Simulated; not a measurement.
# InAs: energy along a strain

InAs, F-43m, a = 6.048 Å (as given, not relaxed at this level: 1.1 GPa). The program: PBEsol, PAW, 420 eV, Γ-centred 14×14×14 mesh on 2 atoms, Gaussian smearing 0.15 eV; no spin polarisation. Cell vectors (Å): 0.000 3.024 3.024; 3.024 0.000 3.024; 3.024 3.024 0.000. The cell is strained by x per cent times the pattern (1 -1 0 0 0 0) in the order xx yy zz yz xz xy (engineering shears), with fractional coordinates held. y is the free energy over the start, V0 = 27.653 Å³/atom. Symmetry makes y even in x.

```tsv
x (%)	y (meV/atom)
-2.00	?
-1.00	0.61
0.00	0.00
0.25	0.04
0.50	0.15
0.75	0.34
1.25	0.95
1.50	1.37
1.75	1.86
```

Fit y = c2 x² + c4 x⁴ to the other rows, get the stiffness along the pattern, and predict the missing energy.

Least squares on the rows shown. y = 0.6092 x² − 0.0005009 x⁴. The clamped-ion stiffness p·C·p = 2 × 6.092 eV × 160.2 / 27.653 Å³ = 71 GPa (second derivative at the start, which stands under stress). At x = -2.00 the fit asked for gives 2.43 meV/atom. The run gave 2.43 meV/atom, the same to the digits shown.

Timing: 9 of the runs behind this (PBEsol single point; inputs of 2 atoms) took 9 to 53 s of wall time each (median 35 s), on one thread of AMD EPYC 7R43 (Zen 3) or Arm Neoverse V1. The hosts were shared, so the times are rough. The program was a development build.
